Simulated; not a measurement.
A strain series on BaAlSiH (P3m1): isotropic on every length

BaAlSiH (P3m1) from a database of computed structures, relaxed with r2SCAN in a plane-wave code, then strained (isotropic on every length; changes of length per length, axes as in the cell below) with the atoms relaxed again within the symmetry that is left. The symmetry is P3m1 (No. 156, trigonal); conventional cell a = 4.319 Å, c = 5.253 Å, 21.22 Å³ an atom. Ba is surrounded by 3 H at 2.59 Å and 6 Si at 3.47–3.78 Å; Al is surrounded by 1 H at 1.73 Å and 3 Si at 2.53 Å; Si is surrounded by 3 Al at 2.53 Å and 6 Ba at 3.47–3.78 Å; H is surrounded by 1 Al at 1.73 Å and 3 Ba at 2.59 Å. No spin polarisation and no zero-point or thermal motion.

```yaml
crystal:
  lattice:
    - [4.31893, 0.00000, 0.00000]
    - [-2.15947, 3.74031, 0.00000]
    - [0.00000, 0.00000, 5.25328]
  atoms:
    - { symbol: Ba, position: [0.00000, 0.00000, 0.00136] }
    - { symbol: Al, position: [0.66667, 0.33333, 0.46351] }
    - { symbol: Si, position: [0.33333, 0.66667, 0.54302] }
    - { symbol: H, position: [0.66667, 0.33333, 0.13501] }
```

Gaps are the least over each mesh (PBE 12×12×6, r2SCAN 12×12×6, HSE06 6×6×4 when unstrained) and the special points, which keep their unstrained names; stress is the change from the unstrained cell, compression positive.

| strain (%) | gap, PBE (eV) | gap, r2SCAN (eV) | gap, HSE06 (eV) | edges, HSE06 | mean stress, r2SCAN (GPa) | energy rise, r2SCAN (meV/atom) |
| --- | --- | --- | --- | --- | --- | --- |
| 0.0 | 0.741 | 0.965 | 1.197 | (-0.039, 0.018, -1/2) → (0, -0.458, -0.146) | 0.00 | 0.0 |
| +2.06 | 0.721 | 0.938 | 1.168 | (-0.044, 0.023, -1/2) → M | -2.97 | 13.0 |
| +5.78 | 0.688 | 0.887 | 1.116 | (-0.049, 0.023, -1/2) → M | -6.49 | 91.4 |

**Question.** Estimate the row for a strain of -4.84 %.

**Answer.**

| strain (%) | gap, PBE (eV) | gap, r2SCAN (eV) | gap, HSE06 (eV) | edges, HSE06 | mean stress, r2SCAN (GPa) | energy rise, r2SCAN (meV/atom) |
| --- | --- | --- | --- | --- | --- | --- |
| -4.84 | 0.793 | 1.028 | 1.255 | (-0.029, 0.013, -1/2) → (0, 0.453, 0.174) | +11.16 | 90.3 |

Between zero and the nearest strains the slope of the HSE06 gap against strain is -0.012 eV per percent for negative and -0.014 for positive strain.

The runs are scalar-relativistic, without spin-orbit coupling.

Where an edge lies off the special points, it is a point of the mesh or the k point where a search put PBE's edge or least direct gap, reused for the other functionals, whose own edges may lie a little apart.

Coordinates of k points refer to the reciprocal vectors of the primitive cell of the runs.

The meshes of the hybrids are coarse, so their gaps aren't converged to the digits shown.

Wall-clock times with 4 atoms in the input: PBE single point (4 runs), 7.3 to 9.6 s each; r2SCAN single point (4 runs), 17 to 21 s each; HSE06 single point (4 runs), 2 to 2.7 min each. They ran on 4 threads of Arm Neoverse N1. Launch command of the longest: `dft run input.yaml --threads 4 --pin off --max-ram 4608MiB --backend cpu --events-out ev --progress --plain --runs-dir out`. This isn't a like-for-like benchmark. The hosts were shared, so the times are rough. The program was a development build.
